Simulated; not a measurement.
Structure: a 20-atom cell of S (C2/c) from a materials database, at its r2SCAN+rVV10 minimum. It is monoclinic, C2/c (No. 15); conventional cell a = 12.657 Å, b = 10.223 Å, c = 8.220 Å, β = 107.7°, 25.34 Å³ an atom. Around S lie 2 S at 2.05–2.08 Å; around S lie 2 S at 2.05 Å; around S lie 2 S at 2.05–2.09 Å; around S lie 2 S at 2.04–2.09 Å; around S lie 2 S at 2.03–2.08 Å.

3 runs of a plane-wave code on this cell differ in the functional (and in the settings that go with it). Levels are in eV from each run's valence top; v1 is the last filled band, c1 the first empty one.

Run A, mean stress +0.3 GPa (compression positive):
```tsv
point	v2	v1	c1	c2
Γ	-0.38	-0.25	3.14	3.51
C	-0.37	-0.11	3.22	3.26
Y₂	-0.39	-0.15	3.20	3.31
M₂	-0.24	-0.24	3.29	3.29
D	-0.28	-0.28	3.28	3.28
A	-0.32	-0.32	3.22	3.22
```

Run B, mean stress +0.6 GPa (compression positive):
```tsv
point	v2	v1	c1	c2
Γ	-0.37	-0.25	2.35	2.69
C	-0.37	-0.10	2.41	2.46
Y₂	-0.38	-0.15	2.39	2.50
M₂	-0.23	-0.23	2.48	2.48
D	-0.27	-0.27	2.47	2.47
A	-0.31	-0.31	2.42	2.42
```

Run C, mean stress +0.2 GPa (compression positive):
```tsv
point	v2	v1	c1	c2
Γ	-0.39	-0.26	3.87	4.24
C	-0.38	-0.11	3.95	3.99
Y₂	-0.40	-0.16	3.93	4.04
M₂	-0.24	-0.24	4.02	4.02
D	-0.29	-0.29	4.00	4.00
A	-0.33	-0.33	3.95	3.95
```

Question: Match the runs to r2SCAN, HSE06, PBE0.

Answer: A is HSE06, B is r2SCAN, C is PBE0. In order of the gap: r2SCAN 2.17, HSE06 2.95, PBE0 3.67 eV.

No spin polarisation and no zero-point or thermal motion.

The program warns that its thresholds are loose for a hybrid's stress.

The meshes of the hybrids are coarse, so their gaps aren't converged to the digits shown.

Time and hardware: 6 timed runs behind this (inputs of 20 atoms) took 8.9 to 63 s of wall time each (median 36 s), on one NVIDIA H100 GPU, with 2 threads of AMD EPYC 7R13 (Zen 3). For example: PBE band structure, 8.9 s; r2SCAN single point, 9.8 s; r2SCAN+rVV10 relaxation, 43 s; HSE06 single point, 59 s; PBE0 single point, 63 s. Each time covers all that its run computed. The hosts were shared, so the times are rough. The program was a development build.
